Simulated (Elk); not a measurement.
BaTiO3:

```
Ba Ti O
1.0
     2.82737    1.63238    2.31839
    -2.82737    1.63238    2.31839
     0.00000   -3.26476    2.31839
Ba Ti O
1 1 3
Direct
  0.00000 0.00000 0.00000
  0.48450 0.48450 0.48450
  0.50860 0.01750 0.50860
  0.01750 0.50860 0.50860
  0.50860 0.50860 0.01750
```

Base run:

```yaml
Program: Elk 11.2.3 (patched build)
Functional: PBEsol
Potentials_or_basis: APW+lo
rgkmax: 8
k_mesh: 7 × 7 × 7
Occupations: fermi-dirac, width 0.05 eV
Spin: no spin polarisation
```

Its results: band gap on the k mesh 2.45 eV, indirect (least direct gap 2.75 eV).

Task: The run is repeated on the same cell with these changes: functional from PBEsol to TB-mBJ. What comes out?

Result: Band gap on the k mesh 3.14 eV, indirect (least direct gap 3.50 eV).

Caveats: spin-orbit coupling is left out, which moves the levels of the heavy elements; some core charge leaks from the spheres; this is a model potential without an energy functional, so only levels have meaning (some runs).

A k mesh can miss the band edges.

Wall times with 5 atoms in the input: PBEsol band structure, 4.7 min; TB-mBJ band structure, 21 min. They ran on 8 threads of Arm Neoverse V1. Launch command: `OMP_NUM_THREADS=8 elk`. The times give a sense of scale, and aren't a controlled comparison. The hosts were shared, so the times are rough.
